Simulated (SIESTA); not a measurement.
The system is Cu.

```xyz
1
Lattice="0.0000 1.8075 1.8075 1.8075 0.0000 1.8075 1.8075 1.8075 0.0000" Properties=species:S:1:pos:R:3 pbc="T T T"
Cu    0.0000    0.0000    0.0000
```

Base run:

- Program: SIESTA 5.4.2
- Functional: revPBE
- Potentials or basis: PseudoDojo 0.4 standard (PBE files)
- Basis: DZP (energy shift 0.002 Ry)
- Grid cutoff: 800 Ry
- Energy shift: 0.002 Ry
- k mesh: 13 × 13 × 13
- Occupations: fermi-dirac, width 0.05 eV
- Spin: no spin polarisation

Its results: band gap on the k mesh none (metal or under the smearing width); pressure 5.0 GPa.

Task: The run is repeated on the same cell with these changes: functional from revPBE to vdW-DF2. What comes out?

Result: Band gap on the k mesh none (metal or under the smearing width); pressure 13.3 GPa.

Caveats: semicore shells carry a single zeta, which can move pressures by several GPa and volumes by a few percent; the potentials were made for another functional, which shifts forces and pressure; the basis of atomic orbitals isn't converged, which shifts pressures, moduli and gaps; the run breaks the cell's symmetry a little (some runs).

Wall times: revPBE band structure, 20 s; vdW-DF2 band structure, 29 s. They ran on one thread of Arm Neoverse V2. This isn't a like-for-like benchmark. The hosts were shared with other jobs, which can slow a run.
